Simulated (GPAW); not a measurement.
Crystal: TiS2.

```xyz
3
Lattice="3.4120 0.0000 0.0000 -1.7060 2.9549 0.0000 0.0000 0.0000 5.6950" Properties=species:S:1:pos:R:3 pbc="T T T"
Ti    0.0000    0.0000    0.0000
S     1.7060    0.9850    4.2713
S     0.0000    1.9699    1.4238
```

| Property | Result |
| --- | --- |
| Program | GPAW 26.7.0 |
| Task | relaxation of cell and atoms |
| Functional | RPBE |
| Potentials or basis | the program's PAW data sets (release 1.2.1) made for this functional |
| Cutoff | 600 eV |
| Basis | pw |
| k mesh | 9 × 9 × 5 |
| Occupations | fermi-dirac, width 0.05 eV |
| Spin | no spin polarisation |

At the start: pressure 3.2 GPa; volume 19.14 Å³/atom.

Task: How do energy, volume and symmetry change on relaxing?

Result: Over 18 steps the energy falls by 52.9 meV/atom and the volume is 24.29 Å³/atom (+26.9 %); space group P-3m1 (No. 164, to 0.05 Å).

Step by step:
| step | energy change (eV) | largest force (eV/Å) | pressure (GPa) | volume (Å³) |
| --- | --- | --- | --- | --- |
| 1 | 0.0000 | 0.0263 | 3.18 | 57.42 |
| 2 | -0.0048 | 0.0671 | 2.81 | 57.64 |
| 3 | -0.0125 | 0.1372 | 2.16 | 58.05 |
| 4 | -0.0213 | 0.2151 | 1.38 | 58.62 |
| 5 | -0.0300 | 0.2739 | 0.66 | 59.27 |
| 6 | -0.0390 | 0.2914 | 0.17 | 59.94 |
| 7 | -0.0490 | 0.2587 | -0.03 | 60.57 |
| 8 | -0.0590 | 0.1811 | 0.05 | 61.14 |
| 9 | -0.0691 | 0.0643 | 0.37 | 61.71 |
| 10 | -0.0785 | 0.0490 | 0.70 | 62.37 |
| 11 | -0.0890 | 0.0967 | 0.73 | 63.21 |
| 12 | -0.1024 | 0.0446 | 0.31 | 64.27 |
| 13 | -0.1155 | 0.0781 | -0.34 | 65.46 |
| 14 | -0.1270 | 0.1264 | -0.42 | 66.49 |
| 15 | -0.1370 | 0.0149 | 0.41 | 67.26 |
| 16 | -0.1437 | 0.0476 | 0.85 | 68.51 |
| 17 | -0.1514 | 0.0851 | 0.09 | 70.60 |
| 18 | -0.1586 | 0.0273 | 0.05 | 72.87 |

Final structure:
```yaml
crystal:
  lattice:
    - [3.44870, 0.00000, 0.00000]
    - [-1.72435, 2.98667, 0.00000]
    - [0.00000, 0.00000, 7.07449]
  atoms:
    - { symbol: Ti, position: [0.00000, 0.00000, 0.00000] }
    - { symbol: S, position: [0.66667, 0.33333, 0.79839] }
    - { symbol: S, position: [0.33333, 0.66667, 0.20161] }
```

Caveat: the real-space grid changes only in steps as the cell moves; the volume moved by over 15 % at a fixed basis, so the end points are rough; this functional lacks dispersion, which binds the layers, so the pressure and a relaxed spacing across them are unreliable, and here the layers came unbound; the volume moved by +27 % from the deposited cell, more than functionals usually miss.

The RPBE cell relaxation behind this (3 atoms in its input) took 12 min of wall time on one thread of Arm Neoverse V1. The host was shared with other jobs, which can slow a run.
